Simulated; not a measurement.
# Sr3AsN (Pm-3m): convergence test of the k-point mesh in Python

How fine a k-point mesh does Sr3AsN (Pm-3m) need? Aim: a convergence test of the k-point mesh, for Sr3AsN (Pm-3m), run from a script.

Computed with an electronic-structure code, driven from Python. Level of theory: DFT r2SCAN, plane waves, PAW.

## (1) The structure

It takes space group Pm-3m (No. 221, cubic). The conventional cell has a = 5.096 Å, b = 5.096 Å, c = 5.096 Å, α = 90.00°, β = 90.00°, γ = 90.00°. Sr (site symmetry 4/mmm) has 2 N at 2.55 Å and 4 As at 3.60 Å as nearest neighbours. Around As (site symmetry m-3m) lie 12 Sr at 3.60 Å. N (site symmetry m-3m) is surrounded by 6 Sr at 2.55 Å.

sr3asn.cif, read by the script:

```cif
data_Sr3AsN
_cell_length_a 5.095669
_cell_length_b 5.095669
_cell_length_c 5.095669
_cell_angle_alpha 90.00000
_cell_angle_beta 90.00000
_cell_angle_gamma 90.00000
_symmetry_space_group_name_H-M 'P 1'
_symmetry_Int_Tables_number 1
loop_
_symmetry_equiv_pos_as_xyz
'x, y, z'
loop_
_atom_site_label
_atom_site_type_symbol
_atom_site_fract_x
_atom_site_fract_y
_atom_site_fract_z
Sr1 Sr    0.000000    0.500000    0.500000
Sr2 Sr    0.500000    0.000000    0.500000
Sr3 Sr    0.500000    0.500000    0.000000
As4 As    0.000000    0.000000    0.000000
N5 N    0.500000    0.500000    0.500000
```

## (2) The code

File run_kconv.py:

```python
# -*- coding: utf-8 -*-
from dataclasses import dataclass
import csv

import dft as az
from ase.io import read


@dataclass(frozen=True)
class Settings:
    smearing_width: float = 0.1
    max_scf: int = 150


opts = Settings()


def main():
    atoms = read('sr3asn.cif')
    structure = az.Crystal.from_ase(atoms)

    setup = (
        structure.calculation()
        .functional(az.Functional.R2SCAN)
        .occupations(az.OccupationsMethod.GAUSSIAN, width=opts.smearing_width)
        .scf(max_iterations=opts.max_scf)
    )

    rows = []
    for value in [1.0, 0.6, 0.4, 0.3]:
        summary = setup.kpoints(spacing=value).run(threads=1).report
        rows.append((value, summary['free_energy_ev'] / len(summary['lattice']['sites']), summary['n_iterations'], summary['n_kpoints']))

    with open('kconv.csv', 'w', newline='') as handle:
        writer = csv.writer(handle)
        writer.writerow(['spacing (1/A)', 'F/atom (eV)', 'iterations', 'k-points'])
        writer.writerows([round(v, 5) if isinstance(v, float) else v for v in row] for row in rows)

    for row in rows[:-1]:
        shift = 1000 * (row[1] - rows[-1][1])
        print(f'{row[0]}: {shift:+.2f} meV/atom' + ('  (within 5 meV)' if abs(shift) < 5 else ''))


if __name__ == '__main__':
    main()
```

## (3) What the engine is handed

The package turns the script's settings into the engine's input (first run):

```yaml
crystal:
  lattice:
    - [5.095669, 0.0, 0.0]
    - [0.0, 5.095669, 0.0]
    - [0.0, 0.0, 5.095669]
  atoms:
    - { symbol: Sr, position: [0.0, 0.5, 0.5] }
    - { symbol: Sr, position: [0.5, 0.0, 0.5] }
    - { symbol: Sr, position: [0.5, 0.5, 0.0] }
    - { symbol: As, position: [0.0, 0.0, 0.0] }
    - { symbol: "N", position: [0.5, 0.5, 0.5] }
kpoints:
  mp_grid:
    kspacing: 1.0
hamiltonian:
  xc: r2scan
scf:
  max_iter: 150
  occupations:
    method: gaussian
    width: 0.1
```

## (4) The run

Run with:

```sh
python run_kconv.py
```

Standard output:

```text
DeckWarning: basis.ecutwfc = 500 eV, auto-derived from the records' recommended cutoffs: set by Sr (their level for a meta-GGA)
1.0: +118.42 meV/atom
0.6: +11.46 meV/atom
0.4: +1.65 meV/atom  (within 5 meV)
```

(Warnings from the package without file and line.)

Wall time 22 s (1 thread of Arm Neoverse V2, shared host); peak memory 0.68 GiB.

It wrote kconv.csv:

```csv
spacing (1/A),F/atom (eV),iterations,k-points
1.0,-3183.90447,9,4
0.6,-3184.01143,9,4
0.4,-3184.02124,9,10
0.3,-3184.02289,8,10
```

## (5) What changed from run to run

The engine's inputs for the other runs:

Run 2, against run 1:

```diff
@@ -14 +14 @@
-    kspacing: 1.0
+    kspacing: 0.6
```

Run 3, against run 1:

```diff
@@ -14 +14 @@
-    kspacing: 1.0
+    kspacing: 0.4
```

Run 4, against run 1:

```diff
@@ -14 +14 @@
-    kspacing: 1.0
+    kspacing: 0.3
```

## (6) What each run gave

One row for each of the 4 runs:

```
run  k spacing  energy from run 4 (meV/atom)  SCF cycles  CPU time (s)
  1          1                        118.42           9           3.4
  2        0.6                         11.46           9           4.5
  3        0.4                          1.65           9           5.3
  4        0.3                          0.00           8           7.2
```

## (7) What came out

| quantity | value |
| --- | --- |
| runs compared | 4 |
| last run but one, from the last | +1.65 meV/atom |
| within 5 meV/atom of the last run from | 0.4 |

**Reading.** From k spacing 0.4 on it stays within 5 meV/atom of the last run, but not within 1. This cell is a computed structure, which may not be the phase found in nature. Shifts are counted from the finest mesh, which is itself no proven limit.
